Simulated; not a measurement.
# Al₂InN₃ (Cmc2_1)

Method: DFT PBE, scalar-relativistic, plane waves, PAW.

Settings: cutoff 420 eV, Γ-centred mesh 6×6×6 on the computed 12-atom cell, Gaussian smearing of 0.02 eV; no spin polarisation.

The structure is relaxed at this level of theory with its symmetry kept. Whether it is the stable form of this composition wasn't checked.

Space group Cmc2_1 (No. 36). a = 9.834 Å, b = 5.655 Å, c = 5.249 Å, α = 90.00°, β = 90.00°, γ = 90.00°
```
atom site symmetry x y z
  Al    8b         1  0.6716  0.6632  0.4917
  In    4a m..  0.0000  0.6779  0.4870
   N    8b         1  0.6852  0.6485  0.8557
   N    4a m..  0.0000  0.7017  0.9061
```

| Quantity | Value |
| --- | --- |
| Space group | Cmc2_1 (No. 36) |
| Volume per atom | 12.16 Å³ |
| Formation energy from the elements' standard states (uncorrected) | -0.861 eV/atom |
| Kohn–Sham band gap | 2.16 eV, direct at Γ |
| Löwdin character of the top 1 eV of the valence band | N 2p 87 % |
| Löwdin character of the lowest 1 eV of the conduction band | N 2s 28 %, N 2p 28 %, In 5s 22 %, Al 3s 9 % |
| Electron masses at the edge by Cartesian direction of the standard setting (m_e; degenerate bands sorted by energy; no spin-orbit coupling) | x: 0.25; y: 0.24; z: 0.24 |
| Hole masses at the edge by Cartesian direction of the standard setting (m_e; degenerate bands sorted by energy; no spin-orbit coupling) | x: 3.9; y: 3.4; z: 0.21 |
| Bulk modulus | 168 GPa |
| Its pressure derivative | 4.1 |
| Electronic dielectric constant xx, yy, zz of the standard setting (independent particles) | 5.7, 5.8, 5.9 |

Time and hardware: 14 of the runs behind this took 1.9 s to 7.2 min of wall time each (median 67 s), on 1 to 4 threads of Arm Neoverse V2 or Intel Xeon Platinum 8488C (Sapphire Rapids), where recorded. Of these: PBE cell relaxation, 65 s on 4 threads; PBE fixed-volume relaxation (7 runs), 55 to 76 s each on 2 threads; PBE single point, 93 s on 2 threads. This isn't a like-for-like benchmark. Some hosts were shared, and the program was a development build.
